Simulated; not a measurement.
**Ti films: biaxial stress and wafer bow**

Plane-wave DFT, r2SCAN, scalar-relativistic PAW potentials, cutoff 500 eV, no spin-orbit coupling; no spin polarisation. Ti in space group P6/mmm, which needn't be the usual phase of this composition, strained equally along a and b of the conventional cell, with c and the atoms relaxed within the symmetry (a film with c along the normal). Stress is the in-plane mean, tension positive.

| strain (%) | stress (GPa) | E − E(0) (meV/atom) |
| --- | --- | --- |
| -3.0 | -8.69 | 27.0 |
| -2.0 | -5.67 | 12.0 |
| -1.0 | ? | 3.1 |
| +0.0 | 0.00 | 0.0 |
| +1.0 | 2.66 | 2.7 |
| +2.0 | 5.20 | 11.0 |
| +3.0 | 7.62 | 24.7 |

Question: Fit the stress, get the biaxial modulus and predict the missing row.

Answer: A parabola through the given rows is σ = 0.00 + 2.718 ε -0.0595 ε² GPa (ε in %), so M = dσ/dε = 272 GPa at zero. It predicts -2.78 GPa at -1.0 %; the run gave -2.78 GPa. The miss is 0.00 GPa, so the fit holds. The negative square term means that the film is stiffer in compression than in tension. The energies check it: E/V = Mε² at small strain, and a cubic fit with V = 17.01 Å³/atom gives M = 270 GPa, in agreement.

Question: How much does a 50 nm film at +0.2 % strain bow a 300 mm Si(001) wafer 775 μm thick?

Answer: The fit, without its small constant, gives σ = 0.54 GPa. Stoney's formula, κ = 6σt_f/(M_s t_s²) with M_s = 180.5 GPa for Si(001) (literature), gives |κ| = 1.49×10⁻³ m⁻¹ and a bow κr²/2 = 16.8 μm at r = 150 mm, with the film side concave (tension pulls the edges up). This assumes a single-crystal or fully textured, unrelaxed film at 0 K.

The cell has no gap in any row, so the stresses hang on mesh and smearing.

Cost: about 16 core-minutes for the runs cited, on Arm Neoverse V1 (shared hosts).